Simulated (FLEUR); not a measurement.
# TiSi (Amm2) in FLEUR: further runs

One crystal, TiSi, is run at these levels: PBEsol+U, PBEsol; tasks: single point.

All numbers are computed with FLEUR MaX-R8.1 (later development tree); they aren't measurements. Logs are shortened: lines on timing, memory, paths and dates and some standing lists are left out, and cuts for length are marked.

**1. The crystal as given**

It takes space group Amm2 (No. 38, orthorhombic). Conventional cell: a = 3.799 Å, b = 3.613 Å, c = 4.279 Å, α = 90.00°, β = 90.00°, γ = 90.00°. Ti (site symmetry mm2) is surrounded by 8 Si at 2.62 to 2.90 Å and 4 Ti at 2.80 Å. Si (site symmetry mm2) is surrounded by 8 Ti at 2.62 to 2.90 Å and 4 Si at 2.80 Å.

The cell comes from a database or a generator and needn't be the stable form of this composition.

**2. Single point, PBEsol+U**

The input, inp.xml:

```xml
<?xml version="1.0" encoding="UTF-8" standalone="no"?>
<fleurInput fleurInputVersion="0.39">
   <comment>
      TiSi                                                                                                
   </comment>
   <calculationSetup>
      <cutoffs Kmax="4.6" Gmax="14.3" GmaxXC="14.3" numbands="0"/>
      <scfLoop itmax="100" minDistance="0.0002" maxIterBroyd="50" imix="Anderson" alpha="0.05" precondParam="0.0" spinf="2.0" sdNocoIR="T"/>
      <coreElectrons ctail="T" frcor="F" kcrel="0" coretail_lmax="0"/>
      <xcFunctional name="PBEs" relativisticCorrections="F"/>
      <magnetism jspins="1"/>
      <soc l_soc="F" theta="0.0" phi="0.0" spav="F"/>
      <expertModes spex="0" secvar="F"/>
      <geometryOptimization l_f="F" forcealpha="1.0" forcemix="BFGS" epsdisp="0.00001" epsforce="0.00001"/>
      <ldaU l_linMix="F" mixParam="0.05" spinf="1.0"/>
   </calculationSetup>
   <cell>
      <bzIntegration valenceElectrons="24.0" mode="hist" fermiSmearingEnergy="0.00183747">
         <kPointListSelection listName="default-1"/>
         <!-- k-points included here -->
         <xi:include xmlns:xi="http://www.w3.org/2001/XInclude" href="kpts.xml"> </xi:include>
      </bzIntegration>
      <!-- symmetry operations included here -->
      <xi:include xmlns:xi="http://www.w3.org/2001/XInclude" href="sym.xml"> </xi:include>
      <bulkLattice scale="1.0">
         <bravaisMatrix>
            <row-1>    7.1789731713230447     0.0000000000000000     0.0000000000000000</row-1>
            <row-2>    0.0000000000000000     3.4141625201364461     4.0430331387853320</row-2>
            <row-3>    0.0000000000000000    -3.4141625201364461     4.0430331387853320</row-3>
         </bravaisMatrix>
      </bulkLattice>
   </cell>
   <atomSpecies>
      <species name="Titanium (Ti)" element="Ti" atomicNumber="22">
         <mtSphere radius="2.41" gridPoints="807" logIncrement="0.015"/>
         <atomicCutoffs lmax="10" lnonsphr="10"/>
         <electronConfig flipSpins="F">
            <coreConfig>(1s1/2) (2s1/2) (2p1/2) (2p3/2)</coreConfig>
            <valenceConfig>(3s1/2) (3p1/2) (3p3/2) (4s1/2) (3d3/2) (3d5/2)</valenceConfig>
            <stateOccupation state="(3d3/2)" spinUp="0.400000" spinDown="0.400000"/>
            <stateOccupation state="(3d5/2)" spinUp="0.600000" spinDown="0.600000"/>
         </electronConfig>
         <energyParameters s="4" p="4" d="3" f="4"/>
         <ldaU l="2" U="4" J="0.0" l_amf="F"/>
         <lo type="SCLO" l="0" n="3" eDeriv="0"/>
         <lo type="SCLO" l="1" n="3" eDeriv="0"/>
         <lo type="SCLO" l="1" n="3" eDeriv="1"/>
         <lo type="SCLO" l="3" n="4" eDeriv="2"/>
      </species>
      <species name="Silicon (Si)" element="Si" atomicNumber="14">
         <mtSphere radius="2.13" gridPoints="711" logIncrement="0.016"/>
         <atomicCutoffs lmax="9" lnonsphr="9"/>
         <electronConfig flipSpins="F">
            <coreConfig>(1s1/2)</coreConfig>
            <valenceConfig>(2s1/2) (2p1/2) (2p3/2) (3s1/2) (3p1/2) (3p3/2)</valenceConfig>
            <stateOccupation state="(3p1/2)" spinUp="0.333333" spinDown="0.333333"/>
            <stateOccupation state="(3p3/2)" spinUp="0.666667" spinDown="0.666667"/>
         </electronConfig>
         <energyParameters s="3" p="3" d="3" f="4"/>
         <lo type="SCLO" l="0" n="2" eDeriv="0"/>
         <lo type="SCLO" l="1" n="2" eDeriv="0"/>
         <lo type="SCLO" l="2" n="3" eDeriv="2"/>
         <lo type="SCLO" l="3" n="4" eDeriv="2"/>
      </species>
   </atomSpecies>
   <atomGroups>
      <atomGroup species="Titanium (Ti)">
         <relPos label="                   1">.0000000000 .0448360000 .0448360000</relPos>
         <force calculate="T" relaxXYZ="TTT"/>
      </atomGroup>
      <atomGroup species="Silicon (Si)">
         <relPos label="                   2">1.000/2.000 -.4433360000 -.4433360000</relPos>
         <force calculate="T" relaxXYZ="TTT"/>
      </atomGroup>
   </atomGroups>
   <output dos="F" band="F" slice="F">
      <checks vchk="F" cdinf="F"/>
      <bandDOS minEnergy="-.5*Htr" maxEnergy="0.5*Htr" sigma="0.015" storeEVData="T"/>
      <vacuumDOS vacdos="F" integ="F" star="F" nstars="0" locx1="0.0" locy1="0.0" locx2="0.0" locy2="0.0" nstm="0" tworkf="0.0"/>
      <unfoldingBand unfoldBand="F" supercellX="1" supercellY="1" supercellZ="1"/>
      <plotting iplot="0" polar="F">
         <plot TwoD="T" vec1="  1.0  0.0  0.0" vec2="  0.0  1.0  0.0" vec3="  0.0  0.0  1.0" zero="  0.0  0.0  0.0" file="plot"/>
      </plotting>
      <chargeDensitySlicing numkpt="0" minEigenval="0.0" maxEigenval="0.0" nnne="0" pallst="F"/>
      <specialOutput eonly="F"/>
      <moessbauerParams electricFieldGradient="T" isomerShift="T" coreHyperfine="T" valenceHyperfine="T"/>
      <magneticCircularDichroism mcd="F" energyLo="-10.0" energyUp="0.0"/>
   </output>
  <!-- We include the file relax.xml here to enable relaxations (see documentation) -->
  <xi:include xmlns:xi="http://www.w3.org/2001/XInclude" href="relax.xml"> <xi:fallback/> </xi:include>
</fleurInput>
```

The input, crystal.txt:

```
TiSi
&input cartesian=F /
3.7989490000  0.0000000000  0.0000000000
0.0000000000  1.8066970000  2.1394810000
0.0000000000  -1.8066970000  2.1394810000
1.8897261246
1.0 1.0 1.0

2
22 0.0000000000  0.0448360000  0.0448360000
14 0.5000000000  0.5566640000  0.5566640000

&kpt div1=6 div2=8 div3=8 gamma=T /
```

Potentials or basis: all-electron, FLAPW.

Started as:

```sh
$ inpgen -f crystal.txt -profile fastHighL
$ # inp.xml edited to the form shown
$ fleur_MPI
```

The log of the run:

```text
Welcome to FLEUR        (www.flapw.de)
      MaX-Release 8.1          (www.max-centre.eu)

 ========== k-point set info ==========
 Selected k-point list: default-1
 k-point list type: mesh
 6 x 8 x 8
 Number of k points: 84

 ------------Calculation Setup---------------------------
 Number of MPI-tasks      :            1
 Number of PE/node        :            1
 Number of OMP-threads    :            1
 Most efficient MPI parallelization for:
           1           2           3           4           6           7          12          14          21          28          42          84
 Additional eigenvalue parallelization possible
 Number of basis functions:          396
 Approximate size of matrices (H+S) per k-point:         0.005 GB
 --------------------------------------------------------
 no density matrix found ... skipping LDA+U
 Reset of history
 Iteration:     1   Distance:       7.76159319 me/bohr^3
 Iteration:     2   Distance:       9.82718915 me/bohr^3
 Iteration:     3   Distance:       8.91484184 me/bohr^3
 Iteration:     4   Distance:       5.59842592 me/bohr^3
 Iteration:     5   Distance:       3.83684517 me/bohr^3
 Iteration:     6   Distance:       1.96580467 me/bohr^3
 Iteration:     7   Distance:       0.43168629 me/bohr^3
 Iteration:     8   Distance:       0.33427482 me/bohr^3
 Iteration:     9   Distance:       0.10484523 me/bohr^3
 Iteration:    10   Distance:       0.03605142 me/bohr^3
 Iteration:    11   Distance:       0.01502106 me/bohr^3
 Iteration:    12   Distance:       0.01079509 me/bohr^3
 Iteration:    13   Distance:       0.00385316 me/bohr^3
 Iteration:    14   Distance:       0.00329017 me/bohr^3
 Iteration:    15   Distance:       0.00121426 me/bohr^3
 Iteration:    16   Distance:       0.00024759 me/bohr^3
 Iteration:    17   Distance:       0.00038685 me/bohr^3
 Iteration:    18   Distance:       0.00004952 me/bohr^3

 ********************************************************************
 Run finished successfully
 Stop message:
   all done
 ********************************************************************
```

Wall time 4.4 min (1 thread of Arm Neoverse N1, shared host); peak memory 0.1 GiB.

Results:

```
Free energy                                           : -31083.8980 eV
Band gap on the k mesh                                : none (metal or under the smearing width)
Valence electrons inside the program's atomic spheres : Ti 10.45; Si 10.09 (radii Ti 2.41, Si 2.13 bohr)
```

Eigenvalues of the final occupation matrices:
| site | spin | trace | eigenvalues |
| --- | --- | --- | --- |
| atom type 1 | 1 | 1.97 | 0.20 0.25 0.38 0.41 0.73 |

Core levels (eV from the Fermi level):
| atom | levels |
| --- | --- |
| 1 Ti | 1s1/2 -4857.1, 2s1/2 -531.3, 2p1/2 -442.8, 2p3/2 -437.1 |
| 2 Si | 1s1/2 -1776.7 |

Caveat: U without spin polarisation on a metal has little footing; the U is typed as a test and isn't derived for this compound.

**3. Single point, PBEsol+U**

inp.xml, as its differences from that of step 2:

```diff
@@ -43,3 +43,3 @@
          <energyParameters s="4" p="4" d="3" f="4"/>
-         <ldaU l="2" U="4" J="0.0" l_amf="F"/>
+         <ldaU l="2" U="5" J="0.0" l_amf="F"/>
          <lo type="SCLO" l="0" n="3" eDeriv="0"/>
```

crystal.txt is that of step 2.

Potentials or basis: all-electron, FLAPW.

Started as:

```sh
$ inpgen -f crystal.txt -profile fastHighL
$ # inp.xml edited to the form shown
$ fleur_MPI
```

The log of the run:

```text
Welcome to FLEUR        (www.flapw.de)
      MaX-Release 8.1          (www.max-centre.eu)

 ========== k-point set info ==========
 Selected k-point list: default-1
 k-point list type: mesh
 6 x 8 x 8
 Number of k points: 84

 ------------Calculation Setup---------------------------
 Number of MPI-tasks      :            1
 Number of PE/node        :            1
 Number of OMP-threads    :            1
 Most efficient MPI parallelization for:
           1           2           3           4           6           7          12          14          21          28          42          84
 Additional eigenvalue parallelization possible
 Number of basis functions:          396
 Approximate size of matrices (H+S) per k-point:         0.005 GB
 --------------------------------------------------------
 no density matrix found ... skipping LDA+U
 Reset of history
 Iteration:     1   Distance:       7.76159319 me/bohr^3
 Iteration:     2   Distance:      10.49948546 me/bohr^3
 Iteration:     3   Distance:       9.48253210 me/bohr^3
 Iteration:     4   Distance:       5.94790785 me/bohr^3
 Iteration:     5   Distance:       4.15682881 me/bohr^3
 Iteration:     6   Distance:       1.83768103 me/bohr^3
 Iteration:     7   Distance:       0.77161910 me/bohr^3
 Iteration:     8   Distance:       0.37042640 me/bohr^3
 Iteration:     9   Distance:       0.11832297 me/bohr^3
 Iteration:    10   Distance:       0.08435715 me/bohr^3
 Iteration:    11   Distance:       0.02258249 me/bohr^3
 Iteration:    12   Distance:       0.01645130 me/bohr^3
 Iteration:    13   Distance:       0.00477638 me/bohr^3
 Iteration:    14   Distance:       0.00809910 me/bohr^3
 Iteration:    15   Distance:       0.00136270 me/bohr^3
 Iteration:    16   Distance:       0.00056897 me/bohr^3
 Iteration:    17   Distance:       0.00051907 me/bohr^3
 Iteration:    18   Distance:       0.00016751 me/bohr^3

 ********************************************************************
 Run finished successfully
 Stop message:
   all done
 ********************************************************************
```

Run time: 4.4 min. Hardware: 1 thread of Arm Neoverse N1, shared host; peak memory 0.1 GiB.

Results:

```
Free energy                                           : -31083.1579 eV
Band gap on the k mesh                                : none (metal or under the smearing width)
Valence electrons inside the program's atomic spheres : Ti 10.43; Si 10.10 (radii Ti 2.41, Si 2.13 bohr)
```

Eigenvalues of the final occupation matrices:
```csv
site,spin,trace,eigenvalues
atom type 1,1,1.94,0.19 0.23 0.37 0.39 0.76
```

Core levels (eV from the Fermi level):
```csv
atom,levels
1 Ti,"1s1/2 -4857.4, 2s1/2 -531.6, 2p1/2 -443.1, 2p3/2 -437.4"
2 Si,1s1/2 -1776.7
```

Caveat: U without spin polarisation on a metal has little footing; the U is typed as a test and isn't derived for this compound.

**4. Single point, PBEsol+U**

inp.xml, as its differences from that of step 3:

```diff
@@ -43,3 +43,3 @@
          <energyParameters s="4" p="4" d="3" f="4"/>
-         <ldaU l="2" U="5" J="0.0" l_amf="F"/>
+         <ldaU l="2" U="6" J="0.0" l_amf="F"/>
          <lo type="SCLO" l="0" n="3" eDeriv="0"/>
```

crystal.txt is that of step 3.

Started as:

```sh
$ inpgen -f crystal.txt -profile fastHighL
$ # inp.xml edited to the form shown
$ fleur_MPI
```

It took 4.4 min on 1 thread of Arm Neoverse N1, shared host; peak memory 0.1 GiB.

Results (log left out):

```yaml
Free_energy: -31082.4345 eV
Band_gap_on_the_k_mesh: none (metal or under the smearing width)
Valence_electrons_inside_the_program's_atomic_spheres: Ti 10.41; Si 10.11 (radii Ti 2.41, Si 2.13 bohr)
```

Levels at points of the mesh, in eV from the Fermi level:
```tsv
k point	band 10	band 11	band 12	band 13	band 14	band 15
(0.00, 0.00, 0.00)	-2.38	-2.07	-1.62	1.97	3.14	3.73
(0.00, 0.00, 0.50)	-6.68	-2.69	-1.02	2.49	2.95	4.14
(0.00, 0.50, 0.50)	-4.21	-1.75	-1.21	-0.35	0.00	2.81
(0.50, 0.00, 0.00)	-6.99	-1.34	0.77	0.94	2.33	3.88
(0.50, 0.00, 0.50)	-5.16	-3.11	-2.25	1.61	2.35	2.77
(0.50, 0.50, 0.50)	-3.55	-3.50	-3.29	1.82	2.27	2.50
```

Eigenvalues of the final occupation matrices:
| site | spin | trace | eigenvalues |
| --- | --- | --- | --- |
| atom type 1 | 1 | 1.91 | 0.18 0.21 0.35 0.38 0.79 |

Core levels (eV from the Fermi level):
| atom | levels |
| --- | --- |
| 1 Ti | 1s1/2 -4857.6, 2s1/2 -531.9, 2p1/2 -443.4, 2p3/2 -437.7 |
| 2 Si | 1s1/2 -1776.7 |

Caveat: U without spin polarisation on a metal has little footing; the U is typed as a test and isn't derived for this compound.

[end of part 1 of 2]
